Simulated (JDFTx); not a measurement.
Runs of JDFTx 1.7.0 (patched build) on ZnSiP2. It takes space group I-42d (No. 122, tetragonal). The conventional cell has a = 5.373 Å, b = 5.373 Å, c = 10.460 Å, α = 90.00°, β = 90.00°, γ = 90.00°. Zn (site symmetry -4) is surrounded by 4 P at 2.36 Å. P (site symmetry 2) has 2 Si at 2.25 Å and 2 Zn at 2.36 Å as nearest neighbours. Si (site symmetry -4) is surrounded by 4 P at 2.25 Å. The cell is a database's computed one.

```csv
task,level,potentials or basis,cell,cutoff (eV),band ratio of the Davidson solver,max SCF steps,SCF threshold on the energy,solver of the electrons,further solve for the empty bands,gap on the mesh (eV),pressure (GPa),largest force (eV/Å)
single point,PBEsol,PseudoDojo-SR-PBEsol-0.4.1-standard with smoothed tails,as given,1143,-,100,1e-09 Ha,scf,yes,1.19,-0.8,0.16
single point,LDA,PseudoDojo-SR-LDA-0.4.1-standard with smoothed tails,as given,980,-,100,1e-09 Ha,scf,yes,1.20,(b),0.20
relaxation of cell and atoms,LDA,PseudoDojo-SR-LDA-0.4.1-standard with smoothed tails,relaxed,980,-,100,1e-09 Ha,scf,no,1.08,0.0,-
single point,PBE,PseudoDojo-SR-PBE-0.5-standard with smoothed tails,as given,1143,-,100,1e-09 Ha,scf,yes,1.31,(a),(c)
```

Alike in all rows: no spin polarisation; k mesh 3 × 3 × 3; smearing fermi-dirac 0.05 eV; the mesh is coarse, so values aren't converged.

Question: Estimate the missing entries.

Answer: (a) 2.2; (b) -4.0; (c) 0.05.

Caveats: all runs use coarse meshes; an odd mesh through Γ misses points on the zone boundary, where band edges often lie.

Wall time of the runs with 8 atoms in the input: PBE single point, 2.4 min; PBEsol single point, 2.4 min; LDA single point, 2.8 min; LDA cell relaxation, 8.1 min. They ran on 2 threads of Arm Neoverse V1 or Arm Neoverse V2. Launch command: `jdftx -c 2 -i ZnSiP2.in -o ZnSiP2.out`. This isn't a like-for-like benchmark. The hosts were shared with other jobs.
